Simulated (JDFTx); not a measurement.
Write the native input for JDFTx 1.7.0 (patched build) that does the following.

```yaml
Task: single point
Functional: PBE
Potentials_or_basis: PseudoDojo-FR-PBE-0.4-standard
Cutoff: 1143 eV
Density_cutoff: 9143 eV
k_mesh: 8 × 8 × 8
Occupations: fermi-dirac, width 0.05 eV
Spin: spin-orbit coupling, no magnetisation
Bands: 28
Density_cutoff_over_wavefunction_cutoff: 8
Max_SCF_steps: 100
SCF_threshold_on_the_energy: 1e-08 Ha
Solver_of_the_electrons: scf
Further_solve_for_the_empty_bands: yes
```

The system is BaO.

```
Ba O
1.0
     0.00000    2.75000    2.75000
     2.75000    0.00000    2.75000
     2.75000    2.75000    0.00000
Ba O
1 1
Cartesian
  0.0000 0.0000 0.0000
  2.7500 2.7500 2.7500
```

The input as run:

BaO.in

```
lattice \
    0.0000000000     5.1967468427     5.1967468427 \
    5.1967468427     0.0000000000     5.1967468427 \
    5.1967468427     5.1967468427     0.0000000000
coords-type Lattice
ion Ba     0.0000000000     0.0000000000     0.0000000000 1
ion O      0.5000000000     0.5000000000     0.5000000000 1

ion-species pseudo/Ba.upf
ion-species pseudo/O.upf
elec-cutoff 42 336
elec-ex-corr gga-PBE
kpoint-folding 8 8 8
elec-smearing Fermi 0.0018374661
elec-n-bands 28
spintype spin-orbit
electronic-SCF nIterations 100 energyDiffThreshold 1e-08
electronic-minimize nIterations 30 energyDiffThreshold 1e-7
converge-empty-states yes
forces-output-coords Cartesian

dump-name run.$VAR
dump End Ecomponents EigStats BandEigs Kpoints Forces Stress ElecDensity
```

Potentials or basis: PseudoDojo-FR-PBE-0.4-standard.

Run with:

```bash
$ jdftx -c 1 -i BaO.in -o BaO.out
```

It gave:

The pressure is 3.8 GPa and the band gap on the k mesh is 1.89 eV, direct.

Run time: 2.6 min on 1 thread of Intel(R) Xeon(R) 6975P-C (Granite Rapids), with other jobs on the host, peak memory 0.25 GiB.
